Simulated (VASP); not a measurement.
A run of VASP 6.6.1 is set up as follows.

Contents of INCAR:

```
ALGO = Normal ; EDIFF = 1E-6
ENCUT = 520 ; GGA = PS
ISIF = 2 ; ISMEAR = -1
LASPH = True ; LCHARG = False
LREAL = Auto ; LWAVE = False
NBANDS = 86 ; NELM = 80
PREC = Accurate ; SIGMA = 0.05
```

Contents of KPOINTS:

```
k-points
0
Gamma
  1 1 1
```

Contents of POSCAR:

```
HCl
1.0
    5.8832500000     -5.1035300000      0.0000000000
    5.8832500000      5.1035300000      0.0000000000
    0.0000000000      0.0000000000     10.8534600000
H Cl
16 16
Direct
    0.3896050070      0.1058014436      0.1250661080
    0.0735839703      0.3145348416      0.3580793590
    0.5603609633      0.1803690754      0.5048896849
    0.2081207664      0.3904259552      0.7008916972
    0.5005707494      0.4688084202      0.0925234902
    0.2280276105      0.7673405958      0.2636302156
    0.5164022993      0.6835807033      0.4751480173
   -0.0243078154      0.8564159189      0.6543811835
    0.9509772084      0.2784623021      0.0614366294
    0.5499924436      0.4526676507      0.3338935234
    1.0205952929      0.1443390546      0.6148546178
    0.4631967746      0.3155734629      0.7897205131
    0.7222210472      0.6187044616      0.0492746092
    0.5777767957      1.0054807575      0.2913725208
    0.8757736943      0.5148862301      0.5132833216
    0.5418305039      0.9369099881      0.8521245759
    0.3342423622      0.1180586619      0.0056663958
    0.1931466942      0.3301695000      0.2821312282
    0.5056568008      0.0366285007      0.4860385536
    0.1078771994      0.3367579937      0.7878685691
    0.3795149850      0.5367982772      0.0213388173
    0.0618548540      0.8637899852      0.2778653075
    0.3682914365      0.6796837473      0.4373536181
    0.0621022095      0.9069880042      0.7441682192
    0.8521009438      0.1646160069      0.0317594574
    0.6146213802      0.3593470896      0.2491832098
    0.9487282172      0.1953673082      0.5050831716
    0.5874443835      0.3574075266      0.7097920847
    0.8679385334      0.6597884882      0.0053162770
    0.6752559949      0.8972591966      0.2185846725
    0.8192239977      0.6804573009      0.5051845218
    0.6175731232      0.8759041215      0.7519906094
```

Potentials or basis: VASP PAW PBE potentials, release 64 (H, Cl).

Launch:

```console
$ cat potpaw_PBE.64/H/POTCAR potpaw_PBE.64/Cl/POTCAR > POTCAR
$ mpirun -np 1 vasp_gam > vasp.out
```

Q: Estimate the band gap on the k mesh.

A: 4.57 eV, direct.

Q: Estimate the largest force.

A: 2.608 eV/Å.

Q: Estimate the pressure.

A: 1.4 GPa.

Forces on the atoms (eV/Å):
```
H   -0.335  0.269 -1.625
H   -0.691  0.229  0.764
H    0.730  0.206  0.325
H   -0.618  0.231  0.694
H    0.052 -0.567  0.520
H   -0.674  2.402  0.199
H    1.881 -1.563  0.906
H   -0.507 -0.034 -0.344
H   -0.044 -0.026 -0.039
H    0.227  1.774  1.547
H   -0.062  0.298 -0.508
H    1.304 -0.594 -1.012
H    0.512 -0.200 -0.310
H   -0.075 -0.330  0.036
H    0.027  0.031  0.119
H    0.004  0.018  0.128
Cl   0.094 -0.582  1.430
Cl   0.847 -0.318 -0.913
Cl  -0.641  0.100 -0.259
Cl   0.824 -0.189 -0.774
Cl   0.086  0.921 -0.750
Cl   0.726 -2.399 -0.479
Cl  -1.839  1.127 -0.617
Cl   0.472 -0.042  0.197
Cl   0.274  0.092 -0.044
Cl  -0.068 -2.015 -1.294
Cl  -0.082 -0.034  0.722
Cl  -1.287  0.679  0.998
Cl  -0.563  0.126  0.192
Cl  -0.203  0.512 -0.095
Cl  -0.205 -0.138  0.016
Cl  -0.165  0.014  0.271
```

Caveat: the k mesh is coarse (spacing up to 0.81 Å⁻¹), so the values aren't converged; the PAW data sets were made with another functional, which shifts forces and pressure a little; an odd mesh through Γ misses points on the zone boundary, where band edges often lie.

The PBEsol single point behind this (32 atoms in its input) needed 1.7 min of wall time on one MPI rank of Intel Xeon Platinum 8259CL (Skylake/Cascade Lake). The host was shared with other jobs.
